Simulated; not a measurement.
# CuF2 (I4/mmm) in the unnamed code: band structure with HSE06

Aim: the band structure of CuF2 with HSE06.

Program: the unnamed code. These are calculated values, not measurements. Logs are shortened: lines on timing, memory, paths and dates and some standing lists are left out, and cuts for length are marked.

### Step 1. The crystal as given

It takes space group I4/mmm (No. 139, tetragonal). Conventional cell: a = 3.733 Å, b = 3.733 Å, c = 11.934 Å, α = 90.00°, β = 90.00°, γ = 90.00°. Around Cu (site symmetry 4/mmm) lie 4 F at 1.87 Å. F (site symmetry mmm) has 2 Cu at 1.87 Å as nearest neighbours.

The cell comes from a database or a generator and needn't be the stable form of this composition.

### Step 2. Band structure, HSE06

input

```
crystal:
  lattice:
    - [-1.866399, 1.866399, 5.966931]
    - [1.866399, -1.866399, 5.966931]
    - [1.866399, 1.866399, -5.966931]
  atoms:
    - { symbol: Cu, position: [0.0, 0.0, 0.0] }
    - { symbol: F, position: [0.0, 0.5, 0.5] }
    - { symbol: F, position: [0.5, 0.0, 0.5] }
hamiltonian:
  xc: hse06
  pseudopotentials: { kind: paw }
kpoints:
  mp_grid: { grid: [8, 8, 8] }
  band_path:
    path:
      - [[0.0, 0.0, 0.0], [-0.5, 0.5, 0.0], [-0.5, 0.5, -0.0489189311], [-0.2744594655, 0.2744594655, -0.2744594655], [0.0, 0.0, 0.0], [0.5, 0.5, -0.5], [0.2744594655, 0.7255405345, -0.7255405345], [0.0, 0.5, -0.5], [-0.25, 0.75, -0.25], [0.0489189311, 0.9510810689, -0.5], [0.5, 0.5, -0.5]]
      - [[-0.5, 0.5, 0.0], [-0.25, 0.75, -0.25]]
    npoints: 4
scf:
  occupations: { method: fermi_dirac, width: 0.05 }
  n_extra_bands: 7
output:
  forces: true
  stress: true
  eigenvalues: true
  fatbands: false
  write_density: true
  write_potential: true
  elf: true
  volumetric_format: npy
```

Potentials or basis: unnamed-code PAW.

The log of the run:

```text
Warning: output.stress: scf.convergence.dr2_threshold = 1e-7 eV (the SCF's general default) is looser than the 3e-10 eV advised for a printed stress (1e-10 eV for each atom of the cell: 3). What an SCF threshold leaves in a stress goes as its square root, and in the free energy as the threshold itself, and one threshold admits the most on a small cell: of the crystals measured, under no hybrid functional and no lock of the moments, on runs that ended without the residual-converged pass, on stresses that held no estimate of that error, the worst erred by over 100 MPa in a component at 1e-7 eV an atom and by under 5 at 1e-10. Set scf.convergence.dr2_threshold to 3e-10 eV or tighter. The threshold is an SCF's pass mark: one that does not reach it within its budget of iterations ends unconverged, or closes short of it on a stop that the run arms, and scf.convergence.dr2_threshold's page says what that costs each kind of run
Warning: output.stress: scf.exx.energy_threshold = 1e-6 eV is looser than the 3e-8 eV advised for a stress under a hybrid functional (1e-8 eV for each atom of the cell: 3). Every SCF of the exchange loop can meet its threshold on dr2 while the loop round them stops early: no threshold on dr2 bounds what that leaves in the stress. Set scf.exx.energy_threshold to 3e-8 eV or tighter. The threshold is the loop's pass mark: a loop that does not reach it within its budget of cycles ends unconverged, and scf.exx.energy_threshold's page has the law
basis.fft_grid_basis auto: the FFT boxes are laid along the combinations [[1, -1, 0], [0, 1, 0], [1, 0, 1]] of the cell's own vectors, 5.279, 6.525 and 3.733 Å long. The dense box has 36×45×25 points. Along the cell's own vectors, as sized, it would have 45×45×45, 2.25 times as many. Of the 16 symmetry operations that the crystal satisfies within crystal.symmetry.tolerance (time reversal apart; of a slab, those that keep its plane) the dense box along the cell's own vectors carries 16, and the one as laid loses 14 of those. basis.fft_grid_basis: typed keeps the cell's own vectors: state it where this run's energies or levels are differenced outside the engine with another run's, or held beside a run that keeps those vectors. Those combinations have planes normal to reciprocal vector 3, as the cell's own vectors have. Each planar average written beside output.write_density, output.write_potential has a row for each plane of the box: 25. The volumetric files lie along those combinations, not along the cell's own vectors: a cube or XSF file states them, and fields.json those of NumPy files.
scf.n_extra_bands = 7 over 17 filled bands (N_el = 33.0): the run solves 24 bands
GPUs: using 1 of 1 available (devices: 1).
Engine: dft, x86_64-unknown-linux-gnu
Pseudopotentials: kind: paw
Pseudopotential: Cu, paw, valence charge 19, recommended cutoff 420 eV (normal), Cu.paw
Pseudopotential: F, paw, valence charge 7, recommended cutoff 420 eV (normal), F.paw
Functional definition: HSE06
  parameter a = 0.25
  parameter omega = 0.11/bohr
  exchange = pbe_x - a*pbe_x_sr(omega) + a*exact_x_sr(omega)
  correlation = pbe_c
device memory: the entry about to start is reckoned to put 1.6 GiB on a device that reports 57.9 GiB free (of which the cap on the GPU budget leaves the run 18.0 GiB)
GPU FFT provider: cuFFT
GPU libraries: cuBLAS 13.8.2, cuFFT 12.4.0, cuSOLVER 12.3.4
Crystal: 3 atoms, lattice volume = 83.142 Å³
Basis set: ecut = 420 eV, 1591 PW (Γ), FFT grids on a1−a2, a2, a1+a3, exchange–correlation on 72×90×50 points (8 copies of the dense FFT grid, shifted against one another)
Bands: 24, of which v1, the nominal top of the filled ones, is band 17 counted from 1 (16 counted from 0)
Symmetry: 16 space group operations
Space group: I4/mmm (ITA 139), of the structure as read, at distance tolerance 4.4e-5 Å
k-points: 59 of 512
Non-local potential: Cu, projectors of the file, l = 0: 3, l = 1: 2, l = 2: 3, l = 3: 1
Non-local potential: F, projectors of the file, l = 0: 2, l = 1: 2, l = 2: 1
PAW form: soft (Blöchl's): semilocal exchange-correlation on the pseudo side does not see the compensation charge
PAW frozen core: Cu, regenerated for the run's functional, and the local potential with it (the file was generated under x = pbe(κ = 0.804, μ = 0.2195149727645171), c = pbe(β = 0.06672455060314922))
PAW frozen core: F, regenerated for the run's functional, and the local potential with it (the file was generated under x = pbe(κ = 0.804, μ = 0.2195149727645171), c = pbe(β = 0.06672455060314922))
PAW one-centre angular grid: Cu, 590 points (default); XC on 64 Gauss nodes
PAW one-centre angular grid: F, 110 points (default); XC on 64 Gauss nodes
Initial density: superposition of atomic densities (neutral atoms: chi_scale 0, normalization atom), corrected by the library's trained network
Initial wavefunctions: pseudopotential atomic-orbital guess
GPU buffer pool allocated for 40500 grid points (all kernels)
GPU transforms: local potential and band sums: pruned to the plane-wave sphere, on 36×45×25
Functional: x = pbe(κ = 0.804, μ = 0.2195149727645171), c = pbe(β = 0.06672455060314922), warm-up for x = pbe(κ = 0.804, μ = 0.2195149727645171) + 0.25 (exact − pbe) at short range (hse, ω = 0.20786987370883472 Å⁻¹), c = pbe(β = 0.06672455060314922); HSE06 as pw.x's `hse` composes it (authors' and Libxc's form: `xc: wpbeh`)
SCF iter   1: F=—  HF=-8240.552597 eV  |F-HF|=—  |Δ(HF+E_count)|=         —  Δρ=3.26e-3  dr2=5.89e-3  ethr=1.77e-3  ⟨swp⟩=12.4  Hψ=7547  notcnv=0
preconditioner: auto → none  [metal: Δε(μ)=0.113 eV  Ē_g=15.687 eV  σ=0.050 eV  W_gap=0.44  n_scr=20 (ndim 8)  ℏωp=20.4 eV  f_vac=0.575  D(μ)=1.53/eV (n_scr^D=10)  sad-step TF]
SCF iter   2: F=—  HF=-8240.553159 eV  |F-HF|=—  |Δ(HF+E_count)|=   5.62e-4  Δρ=1.32e-3  dr2=1.42e-3  ethr=1.79e-5  ⟨swp⟩=5.0  Hψ=3906  notcnv=0  defer=10
[... 26 lines left out ...]
SCF iter   6: F=—  HF=-8238.928593 eV  |F-HF|=—  |Δ(HF+E_count)|=   5.23e-4  Δρ=2.74e-4  dr2=7.39e-5  ethr=2.88e-6  ⟨swp⟩=3.0  Hψ=2908  notcnv=0
SCF iter   7: F=-8238.928776 eV  HF=-8238.928787 eV  |F-HF|=1.06e-5  |Δ(HF+E_count)|=   1.94e-4  Δρ=1.50e-4  dr2=1.31e-5  ethr=1.20e-7  ⟨swp⟩=4.3  Hψ=3575  notcnv=0  defer=1
SCF 2 stopped early in 7 iterations: F = -8238.928776 eV  dr2 = 1.31e-5
hybrid outer 1: dexx = +1.568e-2 eV, tail = 1.10e-4 eV
GPU FFT provider: cuFFT
GPU libraries: cuBLAS 13.8.2, cuFFT 12.4.0, cuSOLVER 12.3.4
GPU buffer pool allocated for 40500 grid points (all kernels)
GPU transforms: local potential and band sums: pruned to the plane-wave sphere, on 36×45×25
Exchange kernel: α = 0.2500, screened, ω = 0.2079 Å⁻¹, Wigner–Seitz truncation, v(0) = 1046.9302 eV·Å³, q-mesh 8×8×8, nearest image of the exchange supercell L = 29.86 Å, pair-density grid 24×40×24, without the augmentation charges, whose exchange is taken in its separable form by FFT convolution over the k-point mesh (the finest that the files' search goes to), smooth part of the exact exchange by density-matrix convolution in up to 16.66 GiB of GPU memory as planned if the GPU has room (build and FFT work areas not counted)
Frozen-core exchange: fock
SCF iter   1: F=—  HF=-8238.928720 eV  |F-HF|=—  |Δ(HF+E_count)|=         —  Δρ=1.03e-4  dr2=4.74e-6  ethr=1.67e-6  ⟨swp⟩=4.8  Hψ=3379  notcnv=0
preconditioner: auto → none  [insulator: Δε(μ)=0.164 eV  Ē_g=18.136 eV  σ=0.050 eV  W_gap=0.54  n_scr=20 (ndim 8)  ℏωp=20.4 eV  f_vac=0.586  D(μ)=1.34/eV (n_scr^D=2)]
SCF iter   2: F=—  HF=-8238.928720 eV  |F-HF|=—  |Δ(HF+E_count)|=   4.19e-8  Δρ=1.89e-5  dr2=2.19e-7  ethr=1.38e-8  ⟨swp⟩=4.0  Hψ=3612  notcnv=0
SCF iter   3: F=—  HF=-8238.928721 eV  |F-HF|=—  |Δ(HF+E_count)|=   1.04e-6  Δρ=2.67e-5  dr2=3.33e-7  ethr=2.34e-10  ⟨swp⟩=4.6  Hψ=4662  notcnv=0  defer=4
SCF iter   4: F=—  HF=-8238.928721 eV  |F-HF|=—  |Δ(HF+E_count)|=   1.86e-7  Δρ=4.60e-6  dr2=1.07e-8  ethr=2.34e-10  ⟨swp⟩=4.0  Hψ=4021  notcnv=0
SCF iter   5: F=-8238.928721 eV  HF=-8238.928721 eV  |F-HF|=3.27e-11  |Δ(HF+E_count)|=   6.78e-9  Δρ=3.52e-7  dr2=4.61e-9  ethr=2.04e-11  ⟨swp⟩=3.4  Hψ=3812  notcnv=0
SCF 3 converged in 5 iterations: F = -8238.928721 eV  dr2 = 4.61e-9
  Residual-converged pass: ⟨swp⟩=2.1  Hψ=2046  notcnv=0  max |occ|·‖R‖ = 2.1e-6 eV (tolerance 2.4e-6 eV)  dr2=4.61e-9  dr2_onsite=4.95e-11  max |Δocc| = 2.6e-13
hybrid outer 2: dexx = +9.338e-7 eV, tail = 4.91e-8 eV, Δε = 8.02e-3 eV (about 2.83e-4 eV left of the loop's levels)
device memory: the entry about to start is reckoned to put 0.6 GiB on a device that reports 56.9 GiB free (of which the cap on the GPU budget leaves the run 18.0 GiB)
NSCF: frozen V_eff on 46 k-points, pencils in batches of 32, up to order 108
WARN: The output density's exchange-correlation potential varies sharply where the density is thin. Do not read a vacuum level from v_tot or v_xc, or from such a field of the output density. On a cell that repeats whose density bears no net charge and no dipole along the vacuum's axis use v_es (v_loc + v_h of the components); under efield.dipole_correction with no amplitude use v_es + v_field, which holds any external_charges[].barrier, or the levels of the report's work_function block, which leave it out; under a non-zero efield.amplitude the vacuum is tilted and has no level; on a cell that repeats and bears such a dipole with no correction it is tilted too, and efield.dipole_correction with no amplitude gives each side of its ramp a level where efield: is served; in a cell that repeats whose density bears a net charge (total_charge, or a fill off its count) it is curved and has none; of a slab under crystal.periodic whose density bears no net charge use v_es, which has a level on each side, short of where the two are joined; of another it falls or rises all the way out and has none; of a slab beside external_charges read slab_vacuum_level instead, which it has where they leave it neutral. The grid or the basis barely resolves most such structure, and the values can differ between equally converged runs; as a rule a tighter scf.convergence.dr2_threshold does not remove it. Where the density itself ripples (under the LDA too) a higher basis.ecutwfc lessens it. The files hold the spikes' plane waves up to the density's cutoff. Files: v_tot_of_output_density and the like, and their columns of v_z.tsv (output.write_potential); v_xc_of_output_density and the like, and their columns of v_comp_z.tsv (output.write_potential_components). Measured: with its Gaussian average of σ = 0.25 Å subtracted twice, the exchange-correlation potential is over 0.1 eV at 6658 of the grid points where the equally averaged density (valence and model cores) is under 1e-3 e/Å³, and 1.13 eV at the most among them, at an averaged density of 1.8e-4 e/Å³. The input density's (outcome.potential() and, of a run that writes arrays, v_tot and v_xc) is over 0.1 eV, so measured, at 6658 points of its own thin density, 1.13 eV at the most. See output.write_potential in the manual, Limitations
hybrid SCF converged: 2 outer / 12 inner (+8 warm-up), last move |dexx| = 9.34e-7 eV, tail = 4.91e-8 eV
Stability not checked: this state was not tested for a lower state beside it, because the functional holds exact exchange (a hybrid, or Hartree-Fock), whose exchange loop this test does not read (fock_operator; see scf.lower_state_search)
Free energy (F): -8238.928721 eV
Frozen-core exchange: fock
Harris-Foulkes:  -8238.928721 eV  (|F-HF|=3.27e-11)
Internal energy: -8238.918720 eV  (E = F + TS)
E sigma→0 (E₀):  -8238.923720 eV
Entropy (-TS):   -0.010001 eV (-3.334 meV/atom)
Fermi energy:    -1.386241 eV
--- Per-component energies (eV) ---
  E_band       = -922.579741
  E_kinetic    = 710.097610
  E_local      = -10365.782676  (includes V_loc(G=0)·N_el)
  E_nonlocal   = 541.881909
  E_hartree    = 4601.993534
  E_xc         = -196.648580
  E_vxc        = -250.340132  (∫ρ·V_xc dr)
  E_exx        = -161.407685  (= α·E_x^exact, valence–valence)
  E_paw        = -1954.066453  (= ΣΔE_a)
  E_vpaw       = -439.612570  (= ΣTr[D̂ρ^β])
  E_aug_tail   = 0.004200  (compensation charges beyond the density's cutoff)
  E_ewald      = -1414.704915
  E_core_change = -0.285662  (= ΣΔE_core)
  E_smearing   = -0.010001  (= −TS)
  E_closure    = -0.000000  (closes the sum)
  Σ components = -8238.928721   (vs F -8238.928721, Δ=-1.82e-12)
--- Forces (eV/Å), atoms counted from 1 ---
  atom   1  Cu     0.00000000     0.00000000     0.00000000
  atom   2  F     -0.00000000     0.00000000     0.00000000
  atom   3  F      0.00000000     0.00000000     0.00000000
  max |Σ_I F_I| component: 7.69e-30 eV/Å
--- Stress (GPa, compression-positive) ---
       -0.864245       0.000000      -0.000000
        0.000000      -0.864245       0.000000
       -0.000000      -0.000000      -0.015675
  P = ⅓ Tr σ = -0.5814 GPa (-5.814 kbar)
--- Band table (eV; the first three rows and the last of 59) ---
  k-point 0: bands = ["-119.6798", "-75.6906", "-75.6906", "-75.0131", "-27.0516", "-26.3289", "-7.8043", "-7.8043", "-6.7198", "-5.6541", "-5.6165", "-5.3587", "-5.3587", "-5.0991", "-5.0991", "-4.7207", "-3.2333", "2.7670", "6.6830", "7.4247", "11.7651", "13.4711", "13.8409", "13.8409"]
  k-point 1: bands = ["-119.6799", "-75.6909", "-75.6908", "-75.0131", "-26.9766", "-26.3560", "-8.1319", "-7.9681", "-6.7914", "-6.3987", "-6.0527", "-5.4528", "-4.9325", "-4.9029", "-4.7219", "-4.5846", "-2.5279", "3.2406", "6.7962", "7.8651", "11.3793", "11.5606", "12.3256", "13.7294"]
  k-point 2: bands = ["-119.6799", "-75.6914", "-75.6914", "-75.0132", "-26.7897", "-26.4204", "-8.8711", "-8.3923", "-7.4277", "-6.9177", "-6.5602", "-5.2755", "-4.5285", "-4.4616", "-4.4044", "-4.2657", "-1.1252", "4.4567", "6.9977", "8.9505", "10.0014", "10.8671", "11.3316", "12.0044"]
  k-point 58: bands = ["-119.6799", "-75.6906", "-75.6906", "-75.0132", "-27.0516", "-26.3290", "-7.8045", "-7.8045", "-6.7357", "-5.6529", "-5.6165", "-5.3589", "-5.3589", "-5.0989", "-5.0989", "-4.7125", "-3.2333", "3.8157", "4.0717", "10.6068", "11.3312", "12.9254", "13.7887", "13.7887"]
```

Wall time 3.8 min (1 × NVIDIA H100 80GB HBM3 with 2 threads of AMD EPYC 7R13 (Zen 3), shared host); peak memory 7.5 GiB.

What came out:

```yaml
Free_energy: -8238.9287 eV
Pressure: -0.6 GPa
Band_gap_on_the_k_mesh: none (metal or under the smearing width)
```

Levels at the corners of the path, in eV from the Fermi level:
| point | band 14 | band 15 | band 16 | band 17 | band 18 | band 19 |
| --- | --- | --- | --- | --- | --- | --- |
| Γ | -3.71 | -3.71 | -3.33 | -1.85 | 4.15 | 8.07 |
| X | -2.70 | -2.47 | -2.47 | 2.12 | 8.19 | 9.56 |
| Y | -2.71 | -2.50 | -2.49 | 2.03 | 8.08 | 9.47 |
| S | -3.20 | -2.79 | -2.50 | -0.31 | 7.12 | 7.55 |
| Γ | -3.71 | -3.71 | -3.33 | -1.85 | 4.15 | 8.07 |
| Z | -3.71 | -3.71 | -3.33 | -1.85 | 5.20 | 5.46 |
| S1 | -3.20 | -2.79 | -2.50 | -0.31 | 7.12 | 7.55 |
| N | -3.20 | -2.77 | -2.48 | -0.29 | 7.31 | 7.35 |
| P | -2.70 | -2.47 | -2.47 | 2.12 | 8.20 | 9.54 |
| Y1 | -2.71 | -2.50 | -2.49 | 2.03 | 8.08 | 9.47 |
| Z | -3.71 | -3.71 | -3.33 | -1.85 | 5.20 | 5.46 |
| X | -2.70 | -2.47 | -2.47 | 2.12 | 8.19 | 9.56 |
| P | -2.70 | -2.47 | -2.47 | 2.12 | 8.20 | 9.54 |

Caveat: an odd number of electrons without spin polarisation forces a metal; a magnetic or distorted state may lie lower; the run has no spin polarisation; the PAW data sets come from PBE, with cores solved anew for the run's functional, which leaves a small shift of forces and pressure; the thresholds are loose for stress.
